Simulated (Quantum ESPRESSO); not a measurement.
## CaC2 under changes of volume

One of the cells (15.974 Å³/atom); the others are scaled copies at fixed shape and fractional positions:

```
Ca C
1.0
    -1.93430    1.93430    3.20211
     1.93430   -1.93430    3.20211
     1.93430    1.93430   -3.20211
Ca C
1 2
Cartesian
  0.0000 0.0000 0.0000
  0.0000 0.0000 2.5752
  0.0000 0.0000 3.8290
```

The cell comes from a database or a generator and needn't be the stable form of this composition.

* Program: Quantum ESPRESSO 7.5
* Functional: PBE
* Potentials or basis: SSSP 1.3 efficiency PBE
* Cutoff: 748 eV
* Density cutoff: 5987 eV
* k mesh: 10 × 10 × 10
* Occupations: fermi-dirac, width 0.05 eV
* Spin: no spin polarisation

```csv
volume (Å³/atom),energy over the lowest point (meV/atom),pressure (GPa),gap on the mesh (eV),largest force (eV/Å)
15.016,25.78,7.7,1.20,2.478
15.335,12.71,5.3,1.25,1.796
15.655,?,?,?,?
15.974,0.23,1.0,1.34,0.555
16.294,0.00,-0.9,1.37,0.009
16.613,3.30,-2.5,1.41,0.539
16.933,9.81,-4.1,1.44,1.037
```

**Question.** What does the run at 15.655 Å³/atom give?

**Answer.** Energy over the lowest point 4.33 meV/atom; pressure 3.0 GPa; gap on the mesh 1.29 eV; largest force 1.156 eV/Å.

Worked out: A Birch-Murnaghan fit of order 3 (a polynomial in V^(-2/3)) to the other rows has its minimum at 16.15 Å³/atom with B0 = V·E''(V) = 93 GPa and B' = 3.9 at fixed shape and positions, which overstates the stiffness. It gives 4.32 meV/atom at 15.655 Å³/atom, against the run's 4.33, and -dE/dV = 3.1 GPa, against 3.0. A parabola through the other rows of the gap, of slope 2.13 eV per unit of ln V there, gives 1.30 eV, against the run's 1.29.

Energies are extrapolated to zero smearing.

Caveats: forces of over 1 eV/Å show positions far from the minimum, so gaps and moduli don't describe the material at rest (some runs).

A mesh can miss the band edges.

Cost: 7 timed runs behind this (PBE single point; inputs of 3 atoms) needed 72 to 76 s of wall time each (median 74 s), on one thread of Arm Neoverse V1. Launch command: `OMP_NUM_THREADS=1 pw.x -in pw.in > pw.out`. The hosts were shared with other jobs.
